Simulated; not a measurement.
TlBi$_{2}$ on a mismatched substrate

Method: DFT PBEsol, scalar-relativistic, plane waves, PAW. (420 eV cutoff, 9×9×12 k-mesh, Gaussian smearing of 0.10 eV, no spin polarisation)

The relaxed crystal:

```
CELL_PARAMETERS angstrom
5.65024 0.00000 0.00000
-2.82512 4.89325 0.00000
0.00000 0.00000 3.32125
ATOMIC_POSITIONS crystal
Tl 0.00000 0.00000 0.00000
Bi 0.66667 0.33333 0.50000
Bi 0.33333 0.66667 0.50000
```

The a-b plane is strained alike in both directions, as on a substrate, while c and the atoms relax within the symmetry that the strain leaves. Stress is positive in compression; energies are free energies at the smearing used, per atom. In a metal the modulus and the response of c depend on the k mesh and the smearing, and in simple metals such as Al they can be off by tens of per cent.

Spin–orbit coupling is left out, which can shift energies with elements as heavy as these.

| strain (%) | c (Å) | σ in plane (GPa) | ΔE (meV/atom) |
| --- | --- | --- | --- |
| -4.5 | 3.4543 | 5.04 | 45.04 |
| -3.0 | 3.3810 | 3.74 | 20.45 |
| -1.5 | 3.3492 | 1.75 | 4.73 |
| +0.0 | 3.3213 | 0.01 | 0.00 |
| +1.5 | 3.2914 | -1.45 | 4.04 |
| +3.0 | 3.2780 | -2.90 | 16.76 |
| +4.5 | 3.2615 | -4.03 | 37.20 |

Problem. Get the biaxial modulus twice, from the stresses and from the energies of the innermost pair.

Solution. From stress: M = −Δσ/Δε = (1.75 − (-1.45)) / 0.030 = 107 GPa. Two in-plane directions each store σε/2, so the energy density is Mε²: M = (mean ΔE)/(V ε²) = 4.38 meV / (30.609 Å³ × 0.015²) × 0.16022 GPa Å³/meV = 102 GPa. The two differ by 4 %: energies of a few meV carry noise.

Problem. How well does Mε², with M from the stresses, predict the outermost points?

Solution. 41.2 meV predicted against 45.0 computed at -4.5 %; 41.2 meV predicted against 37.2 computed at +4.5 %. Compression costs more than stretching, the usual sign of bonds that stiffen as they shorten.

Problem. How does c respond, and up to what thickness can a film with 1 % or 2 % misfit stay coherent on a thick substrate?

Solution. c answers with ε_c = −0.58 ε. In an isotropic solid that ratio is 2ν/(1 − ν), so ν = r/(2 + r) = 0.23. A film of thickness h stores Mε²h per area, 10.7 mJ/m² per nm at 1 %. The Matthews–Blakeslee balance for pure edge misfit dislocations, h = b/(8πf(1 + ν)) × (ln(h/b) + 1), with b taken as the in-plane vector a = 5.65 Å, solved by iteration, gives 6.2 nm at f = 1 % and 2.1 nm at 2 %. This is an isotropic estimate in which the moduli cancel; the real Burgers vector, glide system, anisotropy and slow kinetics can shift it by a factor of a few, mostly upward.

Wall time of the runs with 3 atoms in the input, where recorded: PBEsol single point, 12 s; PBEsol cell relaxation (6 runs), 45 to 74 s each. They ran on one thread (processor not recorded). This isn't a like-for-like benchmark. The program was a development build.
